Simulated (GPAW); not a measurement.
Crystal: TiO2.

```
Ti O
1.0
     4.59984    0.00000    0.00000
     0.00000    4.59984    0.00000
     0.00000    0.00000    2.95921
Ti O
2 4
Direct
  0.00000 0.00000 0.50000
  0.50000 0.50000 0.00000
  0.30432 0.30432 0.50000
  0.19568 0.80432 0.00000
  0.80432 0.19568 0.00000
  0.69568 0.69568 0.50000
```

The cell is a database's computed one.

- Program: GPAW 26.7.0
- Task: relaxation of cell and atoms
- Functional: BLYP
- Potentials or basis: PAW data sets generated in the run's folder for this functional
- Cutoff: 800 eV
- Basis: pw
- k mesh: 4 × 4 × 6
- Occupations: fermi-dirac, width 0.05 eV
- Spin: no spin polarisation

At the start: pressure 10.6 GPa; volume 10.44 Å³/atom.

Task: How do energy, volume and symmetry change on relaxing?

Result: Over 8 steps the energy falls by 16.6 meV/atom and the volume is 10.92 Å³/atom (+4.7 %); space group P4_2/mnm (No. 136, to 0.05 Å).

The path:
```csv
step,energy change (eV),largest force (eV/Å),pressure (GPa),volume (Å³)
1,0.0000,0.0832,10.57,62.61
2,-0.0201,0.0349,9.24,62.92
3,-0.0912,0.1909,0.91,65.11
4,-0.0944,0.1606,0.23,65.34
5,-0.0984,0.0469,-0.38,65.63
6,-0.0990,0.0031,-0.19,65.62
7,-0.0991,0.0239,0.01,65.58
8,-0.0994,0.0384,0.23,65.54
```

Final structure:
```
CELL_PARAMETERS angstrom
4.67518 0.00000 0.00000
0.00000 4.67518 0.00000
0.00000 0.00000 2.99862
ATOMIC_POSITIONS crystal
Ti 0.00000 0.00000 0.50000
Ti 0.50000 0.50000 0.00000
O 0.30571 0.30571 0.50000
O 0.19429 0.80571 0.00000
O 0.80571 0.19429 0.00000
O 0.69429 0.69429 0.50000
```

Caveat: the k mesh is coarse; the real-space grid changes only in steps as the cell moves.

The BLYP cell relaxation behind this (6 atoms in its input) needed 7.4 min (wall time) on one thread of Arm Neoverse V1. The host was shared with other jobs.
